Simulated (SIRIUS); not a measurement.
# MoSe2 (R3m) in SIRIUS: reference runs

How does MoSe2 come out in PBE? The cell is run as given.

Program: SIRIUS 7.10.0. These are calculated values, not measurements. Logs are shortened: lines on timing, memory, paths and dates and some standing lists are left out, and cuts for length are marked. The log counts tension as positive stress, the text compression.

### 1 The crystal as given

The structure is trigonal, space group R3m (No. 160). The conventional cell has a = 3.292 Å, b = 3.292 Å, c = 19.392 Å, α = 90.00°, β = 90.00°, γ = 120.00°. Mo (site symmetry 3m) has 6 Se at 2.49 Å as nearest neighbours. Se (site symmetry 3m) is surrounded by 3 Mo at 2.49 Å. Se (site symmetry 3m) has 3 Mo at 2.49 Å as nearest neighbours.

Measurements of this composition are mostly on another form, of space group No. 194.

### 2 Single point, PBE

sirius.json reads:

```json
{
  "control": {
    "processing_unit": "cpu",
    "verbosity": 2,
    "num_bands_to_print": 33,
    "print_forces": true,
    "print_stress": true
  },
  "parameters": {
    "electronic_structure_method": "pseudopotential",
    "xc_functionals": ["XC_GGA_X_PBE", "XC_GGA_C_PBE"],
    "gk_cutoff": 9.3,
    "pw_cutoff": 18.6,
    "ngridk": [9, 9, 9],
    "shiftk": [0, 0, 0],
    "smearing": "fermi_dirac",
    "smearing_width": 0.0018374661,
    "num_bands": 33,
    "num_mag_dims": 0,
    "num_dft_iter": 100,
    "energy_tol": 1e-08,
    "density_tol": 1e-06
  },
  "iterative_solver": {
    "type": "davidson",
    "min_tolerance": 1e-09,
    "tolerance_scale": [0.1, 0.25]
  },
  "mixer": {
    "type": "anderson",
    "beta": 0.7,
    "max_history": 8
  },
  "settings": {
    "tol_ne": 1e-10,
    "pseudo_grid_cutoff": 6.5
  },
  "unit_cell": {
    "lattice_vectors": [
      [3.110490202689, 1.795842357569, 12.215186589327],
      [-3.110490202689, 1.795842357569, 12.215186589327],
      [0.0, -3.591684715139, 12.215186589327]
    ],
    "atom_coordinate_units": "lattice",
    "atom_types": ["Mo", "Se"],
    "atom_files": {
      "Mo": "Mo.json",
      "Se": "Se.json"
    },
    "atoms": {
      "Mo": [
        [0.6667, 0.6667, 0.6667]
      ],
      "Se": [
        [0.2503666667, 0.2503666667, 0.2503666667],
        [0.4167, 0.4167, 0.4167]
      ]
    }
  }
}
```

Potentials or basis: PseudoDojo 0.4.1 PBE standard (scalar relativistic).

Started as:

```console
$ upf_to_json Mo.upf
$ upf_to_json Se.upf
$ OMP_NUM_THREADS=1 sirius.scf --input=sirius.json --output=out.json --task=0
```

Standard output:

```text
[info] SIRIUS version : 7.10.0
[info] number of MPI ranks           : 1
[info] MPI grid                      : 1 1
[info] maximum number of OMP threads : 1
[fft] FFT context for density and potential
[fft] =====================================
[fft]   comm size                             : 1
[fft]   plane wave cutoff                     : 18.6
[fft]   grid size                             : 80 80 80   total : 512000
[fft]   grid limits                           : -39 40   -39 40   -39 40
[fft]   number of G-vectors within the cutoff : 22261
[fft]   local number of G-vectors             : 22261
[fft]   number of G-shells                    : 4177
[fft] FFT context for coarse grid
[fft] =====================================
[fft]   comm size                             : 1
[fft]   plane wave cutoff                     : 18.6
[fft]   grid size                             : 80 80 80   total : 512000
[fft]   grid limits                           : -39 40   -39 40   -39 40
[fft]   number of G-vectors within the cutoff : 22261
[fft]   local number of G-vectors             : 22261
[fft]   number of G-shells                    : 4177
[unit cell] lattice vectors
[unit cell]   a1 :       3.1104902027      1.7958423576     12.2151865893
[unit cell]   a2 :      -3.1104902027      1.7958423576     12.2151865893
[unit cell]   a3 :       0.0000000000     -3.5916847151     12.2151865893
[unit cell] reciprocal lattice vectors
[unit cell]   b1 :       1.0099992120      0.5831233164      0.1714582980
[unit cell]   b2 :      -1.0099992120      0.5831233164      0.1714582980
[unit cell]   b3 :       0.0000000000     -1.1662466327      0.1714582980
[unit cell] unit cell volume :       409.40053348 [a.u.^3]
[unit cell] 1/sqrt(omega)    :         0.04942262
[unit cell] MT volume        :         0.00000000 ( 0.00%)
[unit cell] IT volume        :       409.40053348 (100.00%)
[unit cell] number of atom types : 2
[unit cell] type id : 0 symbol : Mo mt_radius :  16.390000 num_atoms : 1
[unit cell] type id : 1 symbol : Se mt_radius :  12.130000 num_atoms : 2
[unit cell] total number of atoms : 3
[unit cell] number of symmetry classes : 3
[unit cell] number of PAW atoms : 0
[unit cell] atom id  type id  class id             position                      vector_field
[unit cell] ------------------------------------------------------------------------------------------
[unit cell]      0        0        0      0.66670   0.66670   0.66670      0.00000   0.00000   0.00000
[unit cell]      1        1        1      0.25037   0.25037   0.25037      0.00000   0.00000   0.00000
[unit cell]      2        1        2      0.41670   0.41670   0.41670      0.00000   0.00000   0.00000
[unit cell] atom id         position (Cartesian, a.u.)
[unit cell] ---------------------------------------------
[unit cell]      0       0.000000   -0.000000   24.431595
[unit cell]      1      -0.000000   -0.000000    9.174827
[unit cell]      2      -0.000000   -0.000000   15.270205
[unit cell] class id : 0 atom id : 0
[unit cell] class id : 1 atom id : 1
[unit cell] class id : 2 atom id : 2
[... 297 lines left out ...]
[diagonalize] ik:    4   -1.773534   -1.285401   -1.285281   -1.285249   -1.285136   -1.283525   -1.283508   -1.283381   -1.283357   -1.282648   -1.282452   -0.828665   -0.823178   -0.821086   -0.009036    0.005191    0.245298    0.285612    0.308140    0.349826    0.404009    0.426791    0.432012    0.530912    0.540634    0.604645    0.608461    0.669931    0.722533    0.737676    0.830933    0.887150    0.896599
[diagonalize] ...
[diagonalize] ik:   80   -1.774106   -1.285401   -1.285357   -1.285289   -1.285243   -1.283500   -1.283493   -1.283353   -1.283341   -1.282695   -1.282509   -0.824688   -0.822074   -0.819709   -0.049549   -0.024050    0.288439    0.333243    0.336776    0.375800    0.387120    0.419549    0.448321    0.540241    0.548616    0.560650    0.596137    0.756510    0.796664    0.829306    0.845186    0.867797    0.889670
[diagonalize] ik:   81   -1.773826   -1.285394   -1.285310   -1.285279   -1.285197   -1.283514   -1.283499   -1.283367   -1.283348   -1.282671   -1.282483   -0.825035   -0.823950   -0.820684   -0.029556   -0.013245    0.288447    0.313940    0.321728    0.348615    0.393326    0.413011    0.429811    0.533749    0.546180    0.556310    0.611648    0.747227    0.795829    0.803651    0.830600    0.873251    0.888397
[diagonalize] ik:   82   -1.774026   -1.285402   -1.285340   -1.285290   -1.285227   -1.283501   -1.283498   -1.283358   -1.283343   -1.282688   -1.282502   -0.824479   -0.823091   -0.819809   -0.043904   -0.021463    0.292070    0.324995    0.326761    0.380741    0.393945    0.404466    0.440180    0.547905    0.548147    0.555041    0.599666    0.753382    0.781154    0.808483    0.846434    0.887009    0.925526
[diagonalize] ik:   83   -1.774391   -1.285407   -1.285407   -1.285293   -1.285293   -1.283488   -1.283488   -1.283335   -1.283335   -1.282719   -1.282536   -0.825440   -0.818856   -0.818856   -0.067412   -0.033911    0.270060    0.360112    0.370798    0.370798    0.410969    0.410969    0.478778    0.569304    0.569304    0.577970    0.577970    0.682225    0.782114    0.836328    0.856664    0.856664    0.896488
[diagonalize] ik:   84   -1.774288   -1.285406   -1.285388   -1.285293   -1.285275   -1.283491   -1.283490   -1.283342   -1.283337   -1.282710   -1.282526   -0.825168   -0.820063   -0.819126   -0.060884   -0.030896    0.278681    0.347636    0.355547    0.377160    0.401061    0.413720    0.468083    0.553751    0.565797    0.567747    0.580036    0.713070    0.812917    0.829712    0.840461    0.879681    0.885926
[find] Charges and magnetic moments
[find] --------------------------------------------------------------------------------
[find] total charge          : 46.000000
[find] Energy
[find] --------------------------------------------------------------------------------
[find] valence_eval_sum               :     -29.24985814
[find] <rho|V^{XC}>                   :     -44.82256887
[find] <rho|E^{XC}>                   :     -58.82279275
[find] <mag|B^{XC}>                   :       0.00000000
[find] <rho|V^{H}>                    :     178.61808379
[find] one-electron contribution      :    -163.04537307 (Ha),    -326.09074613 (Ry)
[find] hartree contribution           :      89.30904189
[find] xc contribution                :     -58.82279275
[find] ewald contribution             :    -180.26204443
[find] PAW contribution               :       0.00000000
[find] smearing (-TS)                 :      -0.00000012
[find] SCF correction                 :      -0.00003116
[find] Total energy                   :    -312.82119952 (Ha),    -625.64239904 (Ry)
[find] Free energy (E-TS)             :    -312.82119964 (Ha),    -625.64239927 (Ry)
[find] band gap (eV)                  :       0.87346816
[find] Efermi                         :       0.49289075
[find] iteration : 10, RMS : 8.357893066587e-07, energy difference : -7.955634373502e-09
[find] Hartree energy of density residual : 6.575028427990e-10
[find] bands are converged : false
[find] iterative solver converged : true
[find] converged after 11 SCF iterations!
[find] Charges and magnetic moments
[find] --------------------------------------------------------------------------------
[find] total charge          : 46.000000
[find] Energy
[find] --------------------------------------------------------------------------------
[find] valence_eval_sum               :     -29.24985814
[find] <rho|V^{XC}>                   :     -44.82256887
[find] <rho|E^{XC}>                   :     -58.82279275
[find] <mag|B^{XC}>                   :       0.00000000
[find] <rho|V^{H}>                    :     178.61808379
[find] one-electron contribution      :    -163.04537307 (Ha),    -326.09074613 (Ry)
[find] hartree contribution           :      89.30904189
[find] xc contribution                :     -58.82279275
[find] ewald contribution             :    -180.26204443
[find] PAW contribution               :       0.00000000
[find] smearing (-TS)                 :      -0.00000012
[find] SCF correction                 :      -0.00003116
[find] Total energy                   :    -312.82119952 (Ha),    -625.64239904 (Ry)
[find] Free energy (E-TS)             :    -312.82119964 (Ha),    -625.64239927 (Ry)
[find] band gap (eV)                  :       0.87346816
[find] Efermi                         :       0.49289075
[ground_state] === stress tensor components [kbar] ===
[ground_state] === stress_kin ===
[ground_state] -85859.181045    0.000000   -0.000000
[ground_state]     0.000000-85859.180879   -0.000000
[ground_state]    -0.000000   -0.000000-85985.693826
[ground_state] === stress_har ===
[ground_state] -28694.419322    0.000000   -0.000000
[ground_state]     0.000000-28694.419267   -0.000000
[ground_state]    -0.000000   -0.000000-6791.888338
[ground_state] === stress_ewald ===
[ground_state] 34664.963430   -0.000000    0.000000
[ground_state]    -0.00000034664.963363    0.000000
[ground_state]     0.000000    0.00000060212.936994
[ground_state] === stress_vloc ===
[ground_state] 26880.002347   -0.000000   -0.000000
[ground_state]    -0.00000026880.002295    0.000000
[ground_state]    -0.000000    0.000000-20429.514476
[ground_state] === stress_xc ===
[ground_state] -9583.483056    0.000000   -0.000000
[ground_state]     0.000000-9583.483037   -0.000000
[ground_state]    -0.000000   -0.000000-9588.501491
[ground_state] === stress_core ===
[ground_state] 20270.790773   -0.000000    0.000000
[ground_state]    -0.00000020270.790733    0.000000
[ground_state]     0.000000    0.00000020270.603794
[ground_state] === stress_nonloc ===
[ground_state] 42260.058406   -0.000000    0.000000
[ground_state]    -0.00000042260.058325    0.000000
[ground_state]     0.000000    0.00000042199.681038
[ground_state] === stress_us_nl ===
[ground_state] 42260.058406   -0.000000    0.000000
[ground_state]    -0.00000042260.058325    0.000000
[ground_state]     0.000000    0.00000042199.681038
[ground_state] === stress_total ===
[ground_state]   -61.268467    0.000000   -0.000000
[ground_state]     0.000000  -61.268467   -0.000000
[ground_state]    -0.000000   -0.000000 -112.376307
[ground_state] ==== total Forces in Ha/bohr =====
[ground_state] atom:    0, force:      -0.0000000     -0.0000000      0.0022178
[ground_state] atom:    1, force:      -0.0000000      0.0000000     -0.0222468
[ground_state] atom:    2, force:       0.0000000     -0.0000000      0.0200529
[ground_state] ==== ultrasoft contribution from Qij =====
[ground_state] atom:    0, force:       0.0000000      0.0000000      0.0000000
[ground_state] atom:    1, force:       0.0000000      0.0000000      0.0000000
[ground_state] atom:    2, force:       0.0000000      0.0000000      0.0000000
[ground_state] ==== non-local contribution from Beta-projector =====
[ground_state] atom:    0, force:       0.0000000      0.0000000     -0.0002000
[ground_state] atom:    1, force:       0.0000000     -0.0000000      0.3932906
[ground_state] atom:    2, force:       0.0000000      0.0000000     -0.3961787
[ground_state] ==== contribution from local potential =====
[ground_state] atom:    0, force:       0.0000000      0.0000000     -0.0486404
[ground_state] atom:    1, force:       0.0000000     -0.0000000     17.9155007
[ground_state] atom:    2, force:      -0.0000000      0.0000000    -17.8638180
[ground_state] ==== contribution from core density =====
[ground_state] atom:    0, force:      -0.0000000     -0.0000000      0.0000192
[ground_state] atom:    1, force:      -0.0000000      0.0000000     -0.0084970
[ground_state] atom:    2, force:      -0.0000000     -0.0000000      0.0085653
[ground_state] ==== Ewald forces from ions =====
[ground_state] atom:    0, force:       0.0000000     -0.0000000      0.0510084
[ground_state] atom:    1, force:      -0.0000000      0.0000000    -18.3225388
[ground_state] atom:    2, force:       0.0000000     -0.0000000     18.2715304
[~DFT_ground_state] local op. applied: 83663
[~DFT_ground_state] evp. work count: 10296.3
[~DFT_ground_state] number of iterative solver steps: 5004
```

Wall time 15 min (1 thread of Arm Neoverse V2, shared host); peak memory 1.4 GiB.

Results:

* Free energy: -8512.2985 eV
* Pressure: 7.8 GPa
* Largest force: 1.144 eV/Å
* Band gap on the k mesh: 0.87 eV

Forces on the atoms (eV/Å):
```
Mo   0.000  0.000  0.114
Se   0.000  0.000 -1.144
Se   0.000  0.000  1.031
```

Caveat: an odd mesh through Γ misses points on the zone boundary, where band edges often lie; forces of over 1 eV/Å show positions far from the minimum, so gaps and moduli don't describe the material at rest.
